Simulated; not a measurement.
**GaAs (F-43m), ideal shear of a crystal plane**

Theory: DFT PBE, scalar-relativistic, plane waves, PAW. Settings: plane waves to 420 eV, k-mesh 9×9×4 (Γ-centred), Gaussian smearing 0.03 eV. No spin polarisation. Energies are free energies at this smearing, counted from the undisturbed cell; pressure is positive in compression.

The undisturbed cell (relaxed at this level):

```
CELL_PARAMETERS angstrom
2.87269 -2.87269 0.00000
2.87269 0.00000 -2.87269
5.74538 5.74538 5.74538
ATOMIC_POSITIONS crystal
Ga 0.00000 0.00000 0.79170
Ga 0.33333 0.33333 0.45837
Ga 0.66667 0.66667 0.12503
As 0.66667 0.66667 0.87503
As 0.00000 0.00000 0.54170
As 0.33333 0.33333 0.20837
```

The cut lies on the cell's a–b face, a (1 -1 1) plane (indices in the standard cell, whose axes needn't be the Cartesian ones shown) of area 14.29 Å², between layers 2.49 Å apart. Vector c is tilted by f times 1·a + 0·b (length 4.063 Å) with the atoms' Cartesian places fixed: one unrelaxed fault a cell. The traction is dγ/du, the slope of γ against the slip u in Å. Some rows repeat others by symmetry and weren't run.

| f | γ (mJ/m²) | traction (GPa) |
| --- | --- | --- |
| 0.0000 | 0 | 0.0 |
| 0.1000 | 70 | 3.5 |
| 0.2000 | 286 | 7.1 |
| 0.3000 | 629 | 9.2 |
| 0.4000 | 981 | 7.1 |
| 0.5000 | 1139 | 0.0 |
| 0.6000 | 981 | -7.1 |
| 0.7000 | 629 | -9.2 |
| 0.8000 | 286 | -7.1 |
| 0.9000 | 70 | -3.5 |

**Question.** Read off the first barrier and the stress needed to climb it, and compare with Frenkel's sinusoid.

**Answer.** The first sampled maximum lies at f = 0.500, a slip of 2.03 Å, with γ ≈ 1139 mJ/m², which stands in for the unstable fault energy γ_us, and the steepest sampled slope before it is 9.2 GPa. A sinusoid γ = γ_us sin²(πu/λ) with its maximum there has λ = 4.06 Å and a largest slope πγ_us/λ = 8.8 GPa (1 mJ/m² per Å = 0.01 GPa). The stand-in is too high: the stress and forces give a traction of 2.2 GPa across the line at this point, so it is no saddle, and slip that bends off the line crosses lower.

**Question.** Is there a metastable fault on this line?

**Answer.** Apart from points where γ returns to about zero, no local minimum shows among the samples, so at this sampling the line offers no fault for a dislocation to split on; a fault can still lie off the line.

The cut is rigid; relaxing the faces lowers these energies and usually the stresses.

The gap closes along the scan, which can put kinks into the curve.

Cost: 6 runs of about 8.2 core-minutes in all, on AMD EPYC 7R43 (Zen 3) (shared hosts).